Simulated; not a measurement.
# Ba2Bi (001): surface energy and levels, part 3 of 3

This session takes Ba2Bi and sets out to find the bulk's equilibrium cell, then cut the (001) surface, relax it and get its surface energy and levels.

DFT PBE, scalar-relativistic, plane waves, PAW. The steps go on from the part before.

## (7) Relaxing the (001) slab

The input, input.yaml:

```yaml
crystal:
  lattice:
    - [5.3501951913, 0.0, 0.0]
    - [0.0, 5.3501951913, 0.0]
    - [0.0, 0.0, 31.6951703776]
  atoms:
    - { symbol: Bi, position: [0.0, 0.0, 0.2366291113] }
    - { symbol: Ba, position: [0.5, 0.5, 0.2644411456] }
    - { symbol: Ba, position: [0.0, 0.0, 0.3499997612] }
    - { symbol: Bi, position: [0.5, 0.5, 0.3778117954] }
    - { symbol: Ba, position: [0.5, 0.0, 0.4592705985] }
    - { symbol: Ba, position: [0.0, 0.5, 0.4592705985] }
    - { symbol: Bi, position: [0.5, 0.5, 0.5407294015] }
    - { symbol: Ba, position: [0.0, 0.0, 0.5685414358] }
    - { symbol: Ba, position: [0.5, 0.5, 0.6541000513] }
    - { symbol: Bi, position: [0.0, 0.0, 0.6819120856] }
    - { symbol: Ba, position: [0.0, 0.5, 0.7633708887] }
    - { symbol: Ba, position: [0.5, 0.0, 0.7633708887] }
basis:
  ecutwfc: 420
kpoints:
  mp_grid: { grid: [7, 7, 1] }
hamiltonian:
  xc: pbe
scf:
  occupations: { method: gaussian, width: 0.1 }
output:
  forces: true
  eigenvalues: true
  write_density: true
  write_potential: true
  elf: true
  volumetric_format: npy
relax:
  adjacent_minimum: "off"
  f_tol: 0.02
  max_steps: 60
efield:
  axis: 3
  dipole_correction: true
  ramp_width: 0.04
```

Launch:

```console
$ dft run input.yaml --threads 4 --pin off --max-ram 10240MiB --backend cpu --events-out ev --progress --plain --runs-dir out
```

The log of the run:

```text
Warning: RAYON_NUM_THREADS=4 ignored (pool sized by the plan → 4); use --threads N
Engine: dft, aarch64-unknown-linux-gnu
Pseudopotentials: kind: paw
Pseudopotential: Bi, paw, valence charge 15, recommended cutoff 420 eV (normal), Bi.paw
Pseudopotential: Ba, paw, valence charge 10, recommended cutoff 420 eV (normal), Ba.paw
Functional definition: PBE
  parameter kappa = 0.804
  parameter beta = 0.06672455060314922
  exchange = pbe_x(kappa = kappa, mu = beta*pi^2/3)
  correlation = pbe_c(beta = beta)
Crystal: 12 atoms, lattice volume = 907.261 Å³
Basis set: ecut = 420 eV, 17585 PW (Γ), exchange–correlation on 72×72×432 points (8 copies of the dense FFT grid, shifted against one another)
Bands: 84, of which v1, the nominal top of the filled ones, is band 70 counted from 1 (69 counted from 0)
Symmetry: 8 space group operations
Space group: P4mm (ITA 99), of the structure as read, at distance tolerance 9.7e-5 Å
k-points: 10 of 49
Non-local potential: Bi, projectors of the file, l = 0: 2, l = 1: 2, l = 2: 2, l = 3: 2
Non-local potential: Ba, projectors of the file, l = 0: 3, l = 1: 2, l = 2: 2, l = 3: 2
PAW form: soft (Blöchl's): semilocal exchange-correlation on the pseudo side does not see the compensation charge
PAW one-centre angular grid: Bi, 590 points (default); XC on 64 Gauss nodes
PAW one-centre angular grid: Ba, 194 points (default); XC on 64 Gauss nodes
Initial density: superposition of atomic densities (neutral atoms: chi_scale 0, normalization atom), corrected by the library's trained network
Initial wavefunctions: pseudopotential atomic-orbital guess
Functional: x = pbe(κ = 0.804, μ = 0.2195149727645171), c = pbe(β = 0.06672455060314922)
SCF iter   1: F=—  HF=-97189.569657 eV  |F-HF|=—  |Δ(HF+E_count)|=         —  Δρ=3.19e-3  dr2=4.41e0  ethr=1.77e-3  p=0.234 e·Å  D=4.66e-2 V/Å  ΔV_dip=-1.48 eV  dr2_dipole=4.22e0  V_vac-E_F(+/−)=2.68/4.17 eV  ⟨swp⟩=15.9  Hψ=5726  notcnv=0
efield: sawtooth ramp at fractional position 0.9800 (placed from the atoms, in the widest stretch of the axis that holds none; the zero of the levels goes with the place), width 0.0400; the density the first Hamiltonian is built on has a dipole p = 0.234 e·Å; the dipole correction subtracts the counter field D = 4.66e-2 V/Å, which shifts the + side's vacuum level by -1.48 eV against the − side's; the planar-averaged density in the ramp window peaks in size at 3.8e-5 e/Å³
preconditioner: auto → LDOS  [metal: Δε(μ)=0.046 eV  Ē_g=2.433 eV  σ=0.100 eV  W_gap=0.25  n_scr=132 (ndim 8)  ℏωp=6.5 eV  f_vac=0.345  D(μ)=11.63/eV (n_scr^D=50)  β→1.0]
SCF iter   2: F=—  HF=-97189.466058 eV  |F-HF|=—  |Δ(HF+E_count)|=   1.04e-1  Δρ=2.34e-3  dr2=2.95e0  ethr=1.77e-3  p=0.297 e·Å  D=5.93e-2 V/Å  ΔV_dip=-1.88 eV  dr2_dipole=3.35e0  V_vac-E_F(+/−)=2.77/4.65 eV  ⟨swp⟩=3.0  Hψ=1100  notcnv=0  defer=34
SCF iter   3: F=—  HF=-97189.451999 eV  |F-HF|=—  |Δ(HF+E_count)|=   1.41e-2  Δρ=1.07e-3  dr2=4.69e-1  ethr=1.77e-3  p=0.263 e·Å  D=5.26e-2 V/Å  ΔV_dip=-1.67 eV  dr2_dipole=4.20e-1  V_vac-E_F(+/−)=2.81/4.48 eV  ⟨swp⟩=1.7  Hψ=827  notcnv=0  defer=34
SCF iter   4: F=—  HF=-97189.447917 eV  |F-HF|=—  |Δ(HF+E_count)|=   4.08e-3  Δρ=3.98e-4  dr2=2.54e-2  ethr=3.35e-4  p=0.272 e·Å  D=5.43e-2 V/Å  ΔV_dip=-1.72 eV  dr2_dipole=2.34e-2  V_vac-E_F(+/−)=2.83/4.55 eV  ⟨swp⟩=1.2  Hψ=936  notcnv=0  defer=21
SCF iter   5: F=—  HF=-97189.447322 eV  |F-HF|=—  |Δ(HF+E_count)|=   5.94e-4  Δρ=2.75e-4  dr2=3.57e-2  ethr=1.81e-5  p=0.271 e·Å  D=5.41e-2 V/Å  ΔV_dip=-1.71 eV  dr2_dipole=4.49e-2  V_vac-E_F(+/−)=2.84/4.56 eV  ⟨swp⟩=1.9  Hψ=882  notcnv=0  defer=19
SCF iter   6: F=—  HF=-97189.447202 eV  |F-HF|=—  |Δ(HF+E_count)|=   1.20e-4  Δρ=1.34e-4  dr2=6.70e-3  ethr=1.81e-5  p=0.269 e·Å  D=5.36e-2 V/Å  ΔV_dip=-1.70 eV  dr2_dipole=8.02e-3  V_vac-E_F(+/−)=2.85/4.55 eV  ⟨swp⟩=1.0  Hψ=805  notcnv=0  defer=19
SCF iter   7: F=—  HF=-97189.447460 eV  |F-HF|=—  |Δ(HF+E_count)|=   2.58e-4  Δρ=3.90e-5  dr2=4.02e-5  ethr=4.79e-6  p=0.267 e·Å  D=5.34e-2 V/Å  ΔV_dip=-1.69 eV  dr2_dipole=3.38e-5  V_vac-E_F(+/−)=2.85/4.55 eV  ⟨swp⟩=1.0  Hψ=808  notcnv=0  defer=19
SCF iter   8: F=—  HF=-97189.447489 eV  |F-HF|=—  |Δ(HF+E_count)|=   2.90e-5  Δρ=1.90e-5  dr2=2.13e-5  ethr=7.14e-9  p=0.268 e·Å  D=5.34e-2 V/Å  ΔV_dip=-1.69 eV  dr2_dipole=1.55e-5  V_vac-E_F(+/−)=2.85/4.55 eV  ⟨swp⟩=27.7  Hψ=10477  notcnv=0
SCF iter   9: F=-97189.447491 eV  HF=-97189.447491 eV  |F-HF|=9.52e-8  |Δ(HF+E_count)|=   1.48e-6  Δρ=7.79e-6  dr2=1.12e-6  ethr=7.14e-9  p=0.268 e·Å  D=5.35e-2 V/Å  ΔV_dip=-1.69 eV  dr2_dipole=8.76e-8  V_vac-E_F(+/−)=2.85/4.55 eV  ⟨swp⟩=13.4  Hψ=7380  notcnv=0
WARN: efield: at this solve's end the planar-averaged density reaches 2.46e-5 e/Å³ inside the ramp window [0.9484, 0.0516] (bound 1e-5 e/Å³); the window's nearer edge stands 5.87 Å from this solve's nearest atom along the axis. Its work functions, free energy, forces, stress, dipole, levels and responses can be off, and this figure does not tell by how much. A short vacuum, a low `basis.ecutwfc` or `basis.ecutrho_ratio` and negative occupations (`scf.occupations.method`) can put density there. See the manual's quickstart, § The vacuum guard
SCF 1 converged in 9 iterations: F = -97189.447491 eV  dr2 = 1.12e-6
relax step   1: F+E_penalty+E_count = -97189.44749064 eV  Δ(F+E_penalty+E_count) = +0.000e0 eV  max|allowed force component| = 7.986e-1 eV/Å  Δτ_max = 0.0000 Å  (9 SCF iters, dr2 threshold 1.00e-5 eV, accepted)
[... from here on, the SCF cycles and remarks between the steps are left out ...]
relax step   2: F+E_penalty+E_count = -97189.65283165 eV  Δ(F+E_penalty+E_count) = -2.053e-1 eV  max|allowed force component| = 3.535e-1 eV/Å  Δτ_max = 0.1970 Å  (7 SCF iters, dr2 threshold 3.99e-5 eV, accepted)
relax step   3: F+E_penalty+E_count = -97189.71120872 eV  Δ(F+E_penalty+E_count) = -5.838e-2 eV  max|allowed force component| = 1.704e-1 eV/Å  Δτ_max = 0.1622 Å  (8 SCF iters, dr2 threshold 7.81e-6 eV, accepted)
relax step   4: F+E_penalty+E_count = -97189.72093002 eV  Δ(F+E_penalty+E_count) = -9.721e-3 eV  max|allowed force component| = 5.346e-2 eV/Å  Δτ_max = 0.0746 Å  (6 SCF iters, dr2 threshold 5.69e-6 eV, accepted)
relax step   5: F+E_penalty+E_count = -97189.72030761 eV  Δ(F+E_penalty+E_count) = +6.224e-4 eV  max|allowed force component| = 9.284e-2 eV/Å  Δτ_max = 0.0895 Å  (9 SCF iters, rejected (line search))
relax step   6: F+E_penalty+E_count = -97189.72290971 eV  Δ(F+E_penalty+E_count) = -1.980e-3 eV  max|allowed force component| = 1.036e-2 eV/Å  Δτ_max = 0.0434 Å  (8 SCF iters, accepted)
relax step   7: F+E_penalty+E_count = -97189.72309935 eV  Δ(F+E_penalty+E_count) = -1.896e-4 eV  max|allowed force component| = 1.470e-2 eV/Å  Δτ_max = 0.0325 Å  (8 SCF iters, accepted)
WARN: The output density's exchange-correlation potential varies sharply where the density is thin. Do not read a vacuum level from v_tot or v_xc, or from such a field of the output density. On a cell that repeats whose density bears no net charge and no dipole along the vacuum's axis use v_es (v_loc + v_h of the components); under efield.dipole_correction with no amplitude use v_es + v_field, which holds any external_charges[].barrier, or the levels of the report's work_function block, which leave it out; under a non-zero efield.amplitude the vacuum is tilted and has no level; on a cell that repeats and bears such a dipole with no correction it is tilted too, and efield.dipole_correction with no amplitude gives each side of its ramp a level where efield: is served; in a cell that repeats whose density bears a net charge (total_charge, or a fill off its count) it is curved and has none; of a slab under crystal.periodic whose density bears no net charge use v_es, which has a level on each side, short of where the two are joined; of another it falls or rises all the way out and has none; of a slab beside external_charges read slab_vacuum_level instead, which it has where they leave it neutral. The grid or the basis barely resolves most such structure, and the values can differ between equally converged runs; as a rule a tighter scf.convergence.dr2_threshold does not remove it. Where the density itself ripples (under the LDA too) a higher basis.ecutwfc lessens it. The files hold the spikes' plane waves up to the density's cutoff. Files: v_tot_of_output_density and the like, and their columns of v_z.tsv (output.write_potential); v_xc_of_output_density and the like, and their columns of v_comp_z.tsv (output.write_potential_components). Measured: with its Gaussian average of σ = 0.25 Å subtracted twice, the exchange-correlation potential is over 0.1 eV at 2418 of the grid points where the equally averaged density (valence and model cores) is under 1e-3 e/Å³, and 1.03 eV at the most among them, at an averaged density of 3.6e-7 e/Å³. The input density's (outcome.potential() and, of a run that writes arrays, v_tot and v_xc) is over 0.1 eV, so measured, at 339 points of its own thin density, 0.324 eV at the most. See output.write_potential in the manual, Limitations
SCF converged after 8 iterations
Free energy (F): -97189.723099 eV
Harris-Foulkes:  -97189.723099 eV  (|F-HF|=6.11e-8)
Internal energy: -97189.663590 eV  (E = F + TS)
E sigma→0 (E₀):  -97189.693345 eV
Entropy (-TS):   -0.059509 eV (-4.959 meV/atom)
Fermi energy:    3.536090 eV
Dipole field:    D = 0.034034 V/Å  (p = 0.170643 e·Å, saw-weighted, corrected)
Work function:   Φ+ = 2.8588 eV   Φ− = 3.9379 eV
Levels:          The Fermi level and band energies are counted from a zero that moves with the ramp; work functions are not
Vacuum region:   at the solve's end the planar-averaged density reaches 2.46e-5 e/Å³ inside the ramp window [0.9484, 0.0516] (bound 1e-5 e/Å³)
--- Per-component energies (eV) ---
  E_band       = -1608.475696
  E_kinetic    = 2553.964163
  E_local      = -59842.676806  (includes V_loc(G=0)·N_el)
  E_nonlocal   = 2687.159312
  E_hartree    = 28039.997255
  E_xc         = -1941.635792
  E_vxc        = -1652.494395  (∫ρ·V_xc dr)
  E_paw        = -84462.702171  (= ΣΔE_a)
  E_vpaw       = -1433.945679  (= ΣTr[D̂ρ^β])
  E_aug_tail   = -0.001769  (compensation charges beyond the density's cutoff)
  E_efield     = 0.002904  (sawtooth field / dipole correction)
  E_vefield    = -0.479818  (∫n·V_field dr)
  E_ewald      = 15776.229315
  E_smearing   = -0.059509  (= −TS)
  E_closure    = 0.000000  (closes the sum)
  Σ components = -97189.723099   (vs F -97189.723099, Δ=0.00e0)
--- Forces (eV/Å), atoms counted from 1 ---
  atom   1  Bi    -0.00000000     0.00000000    -0.00878440
  atom   2  Ba     0.00000000     0.00000000     0.00185102
  atom   3  Ba     0.00000000     0.00000000     0.01470206
  atom   4  Bi     0.00000000     0.00000000     0.01082190
  atom   5  Ba    -0.00000000     0.00000000    -0.00675342
  atom   6  Ba     0.00000000     0.00000000    -0.00675342
  atom   7  Bi    -0.00000000     0.00000000    -0.00671174
  atom   8  Ba    -0.00000000     0.00000000    -0.00102932
  atom   9  Ba    -0.00000000     0.00000000     0.00127589
  atom  10  Bi     0.00000000     0.00000000    -0.00028166
  atom  11  Ba     0.00000000     0.00000000     0.00085193
  atom  12  Ba    -0.00000000     0.00000000     0.00085193
  max |Σ_I F_I| component: 4.08e-5 eV/Å
--- Band table (eV; the first three rows and the last of 10) ---
  k-point 0: bands = ["-25.5136", "-25.3367", "-25.3225", "-25.3152", "-25.0542", "-24.8760", "-24.8599", "-24.6329", "-18.5476", "-18.5449", "-18.5441", "-18.5441", "-18.5418", "-18.3452", "-18.3409", "-18.3392", "-18.3388", "-18.3388", "-18.0368", "-18.0368", "-18.0297", "-18.0295", "-18.0279", "-17.6563", "-17.6478", "-17.6347", "-17.6347", "-17.6313", "-11.0709", "-11.0709", "-10.8558", "-10.6831", "-10.6831", "-10.6174", "-10.5379", "-10.5379", "-10.5113", "-10.4898", "-10.4440", "-10.4440", "-10.3265", "-10.2144", "-10.2144", "-10.1419", "-10.0041", "-9.9468", "-9.9468", "-9.8337", "-9.8328", "-9.8328", "-9.7941", "-9.7941", "-6.6151", "-6.4422", "-6.0611", "-5.5957", "0.9303", "1.0189", "1.9240", "2.0447", "2.1832", "2.1832", "2.2878", "2.2878", "2.4115", "3.0131", "3.0131", "3.1549", "3.2472", "3.5650", "3.5893", "3.8312", "3.8373", "3.8373", "3.9958", "4.2318", "4.3632", "4.5048", "4.6696", "4.6696", "4.6846", "5.0008", "5.3357", "5.3919"]
[... 3 lines left out ...]
--- Relaxed structure (7 steps of the walk, 6 accepted, 0 SCFs on fresh bases) ---
  F+E_penalty+E_count = -97189.72309935 eV   max|allowed force component| = 1.470e-2 eV/Å
  atoms:
    - { symbol: Bi, position: [2.7619081406161224e-35, 0.0, 0.24417304711079915] }
    - { symbol: Ba, position: [0.5, 0.5, 0.25035135517744145] }
    - { symbol: Ba, position: [3.4227974877979176e-35, 0.0, 0.34933474651792934] }
    - { symbol: Bi, position: [0.5, 0.5, 0.38098481679540114] }
    - { symbol: Ba, position: [0.5, 0.0, 0.45784189970873185] }
    - { symbol: Ba, position: [-1.6287875755012343e-36, 0.5, 0.45784189970873185] }
    - { symbol: Bi, position: [0.5, 0.5, 0.5421808147114417] }
    - { symbol: Ba, position: [-1.0628131877551221e-35, 0.0, 0.5687641067162633] }
    - { symbol: Ba, position: [0.5, 0.5, 0.65464946024116] }
    - { symbol: Bi, position: [-1.628787575501235e-36, 0.0, 0.6838028506100584] }
    - { symbol: Ba, position: [-1.9627476179601206e-35, 0.5, 0.7647613824010205] }
    - { symbol: Ba, position: [0.5, 0.0, 0.7647613824010205] }
```

It took 3.9 min on 4 threads of Arm Neoverse V1, shared host; peak memory 2 GiB.

Relaxation path:

```csv
step,energy from step 1 (eV/cell),largest force component (eV/Å)
1,0.0000,0.7986
2,-0.2053,0.3535
3,-0.2637,0.1704
4,-0.2734,0.0535
5,-0.2728,0.0928
6,-0.2754,0.0104
7,-0.2756,0.0147
```

Step 1 is the start. Step 5 was tried and not accepted.

Read from this run: work function 2.86 eV (top face), 3.94 eV (bottom face); dipole along +c 0.171 e·Å per cell.

Plane-averaged electrostatic potential energy of an electron across the slab, counted from the Fermi level:

z (Å), V (eV) and a bar:
```
     1.76       3.94 ##############################
     2.35       3.94 ##############################
     2.93       3.94 ##############################
     3.52       3.93 ##############################
     4.11       3.93 ##############################
     4.70       3.90 ##############################
     5.28       3.80 ##############################
     5.87       3.45 #############################
     6.46       2.22 ##########################
     7.04      -2.66 #################
     7.63     -10.15 #
     8.22      -7.78 ######
     8.80      -0.65 #####################
     9.39       2.01 ##########################
     9.98       1.10 ########################
    10.57      -2.38 #################
    11.15      -5.00 ############
    11.74      -7.60 ######
    12.33      -5.30 ###########
    12.91      -0.45 #####################
    13.50      -2.00 ##################
    14.09      -8.66 ####
    14.67     -10.40 #
    15.26      -5.15 ###########
    15.85       0.09 ######################
    16.14       0.35 #######################
    16.73      -3.94 ##############
    17.31      -8.80 ####
    17.90      -6.65 ########
    18.49      -3.37 ###############
    19.08      -0.29 #####################
    19.66      -0.22 ######################
    20.25      -3.21 ###############
    20.84      -6.00 ##########
    21.42      -8.64 ####
    22.01      -5.13 ###########
    22.60      -0.19 ######################
    23.18      -1.73 ##################
    23.77      -8.45 #####
    24.36     -10.76 
    24.95      -6.10 ##########
    25.53      -0.36 #####################
    26.12       1.56 #########################
    26.71       2.34 ###########################
    27.29       2.66 ###########################
    27.88       2.79 ############################
    28.47       2.83 ############################
    29.05       2.85 ############################
    29.64       2.86 ############################
    30.23       2.86 ############################
```

Density in a lattice plane of the grid's cell (edges 5.35 and 31.70 Å, at 0.000 of the third edge), which holds Bi and Ba.

Ten even steps from ' ' (0.00 e/Å³) to '@' (7.48 e/Å³):
```
            
            
            
            
      ..    
**          
            
..          
..          
            
    ..  ..  
            
  ..      ..
            
@@..      ..
            
            
            
            
            
```
Columns run along the first of these edges and rows up along the second, over one cell in 6 and 20 even steps from the bottom left corner. Atoms in the plane (fractional): Bi at (0.00, 0.24), Ba at (0.00, 0.35), Ba at (0.50, 0.46), Ba at (1.00, 0.57), Bi at (1.00, 0.68), Ba at (0.50, 0.76).

ELF in the same plane.

Values, 12 rows by 6 columns:
```
0.02 0.01 0.01 0.00 0.01 0.01
0.80 0.50 0.04 0.01 0.04 0.50
0.40 0.16 0.83 0.44 0.83 0.16
0.21 0.44 0.53 0.12 0.53 0.44
0.37 0.85 0.03 0.09 0.03 0.85
0.48 0.25 0.11 0.43 0.11 0.25
0.28 0.15 0.12 0.45 0.12 0.15
0.46 0.85 0.02 0.04 0.02 0.85
0.16 0.43 0.54 0.15 0.54 0.43
0.37 0.32 0.14 0.02 0.14 0.32
0.00 0.00 0.00 0.00 0.00 0.00
0.00 0.00 0.00 0.00 0.00 0.00
```
Columns run along the first of these edges and rows up along the second, over one cell in 6 and 12 even steps from the bottom left corner. Atoms in the plane (fractional): Bi at (0.00, 0.24), Ba at (0.00, 0.35), Ba at (0.50, 0.46), Ba at (1.00, 0.57), Bi at (1.00, 0.68), Ba at (0.50, 0.76).

Both are smooth fields of the valence electrons: close to the nuclei they are not physical.

Outside the cores ELF peaks at 0.85 between the atoms, 2.7 Å from Ba; 0.62 beside Bi, off the lines to its neighbours, 1.6 Å from Bi; 0.61 outside the outer layer, 1.7 Å from Bi.

## (8) What the (001) slab gives

The surface energy is (E_slab − N·E_bulk) / 2A, with N = 12 atoms and A = 28.62 Å².

|  | as cut | relaxed |
| --- | --- | --- |
| surface energy, mean of both faces | 0.76 J/m² | 0.69 J/m² |
| work function | 2.85 eV (top face), 4.55 eV (bottom face) | 2.86 eV (top face), 3.94 eV (bottom face) |
| dipole along +c (e·Å/cell) | 0.269 | 0.171 |

Spacings of the planes, from the bottom up:

```tsv
plane	atoms	spacing to the next, as cut (Å)	relaxed (Å)	change (%)	rumpling (Å)
1	Bi	0.882	0.196	-77.8	0.000
2	Ba	2.712	3.137	+15.7	0.000
3	Ba	0.882	1.003	+13.8	0.000
4	Bi	2.582	2.436	-5.6	0.000
5	Ba2	2.582	2.673	+3.5	0.000
6	Bi	0.882	0.843	-4.4	0.000
7	Ba	2.712	2.722	+0.4	0.000
8	Ba	0.882	0.924	+4.8	0.000
9	Bi	2.582	2.566	-0.6	0.000
10	Ba2				0.000
```

## (9) Results

This closing draws on all 3 parts. Changes of volume or cell count from the first structure of part 1.

| quantity | value |
| --- | --- |
| bulk: relaxed cell (conventional) | a = 5.350 Å, b = 5.350 Å, c = 19.277 Å, α = 90.00°, β = 90.00°, γ = 90.00° |
| bulk: space group (0.01 Å) | I4/mmm (No. 139) |
| bulk: volume | 45.98 Å³/atom |
| bulk: formation energy (elements from runs with the same settings, not shown) | -0.80 eV/atom |
| surface energy, (001), cut with Ba on top | 0.69 J/m² |
| work function, (001), cut with Ba on top | 2.86 eV (top face), 3.94 eV (bottom face) |

The bulk's volume hardly moved (-0.4 %). On (001) the top spacing contracts by 0.6 %, and relaxation gains 0.079 J/m² a face. Another spacing, gap 1 from the bottom, changes more, by -77.8 %. In some runs the vacuum holds more charge than the dipole correction wants, so vacuum levels can be off. The runs treat Bi without spin-orbit coupling.
